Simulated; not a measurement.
Input and command of a calculation (plane waves; scalar-relativistic PAW potentials unless the input names others):

```yaml
crystal:
  lattice:
    - [4.2333428301, 0.0, 0.0]
    - [-2.116671415, 3.6661824338, 0.0]
    - [0.0, 0.0, 6.4814018184]
  atoms:
    - { symbol: Mg, position: [0.0, 0.0, 0.5] }
    - { symbol: Mg, position: [0.0, 0.0, 0.0] }
    - { symbol: Te, position: [0.33333333, 0.66666667, 0.25] }
    - { symbol: Te, position: [0.66666667, 0.33333333, 0.75] }
basis:
  ecutwfc: 420
kpoints:
  mp_grid: { grid: [9, 9, 4] }
hamiltonian:
  xc: pbe
scf:
  occupations: { method: fermi_dirac, width: 0.3 }
  n_extra_bands: 0
  max_iter: 80
output:
  forces: true
  eigenvalues: true
  stress: true
```

```bash
dft run input.yaml --threads 1 --pin off --max-ram 1331MiB --backend cpu --events-out ev --progress --plain --runs-dir out
```

Task: Will this input run?

Result: The program refuses it, because of too few bands (scf.n_extra_bands: not typed → 0). Also changed, but not at fault: scf.occupations: {"method": "gaussian", "width": 0.02} → {"method": "fermi_dirac", "width": 0.3}. With the sound run's settings it is accepted.

Abridged log:
```
Error: inconsistent input (scf.n_extra_bands, scf.occupations.method): n_bands = 26 leaves no empty band above the 26 bands per channel that the deck's 52 electrons occupy, and the occupations search for the Fermi level (a smearing at a finite width, or tetrahedra): a level found among occupied bands alone can fill a metal as an insulator; raise scf.n_extra_bands until at least 27 bands are solved (omitted, it auto-derives to 35) (see scf.n_extra_bands in the input reference)
```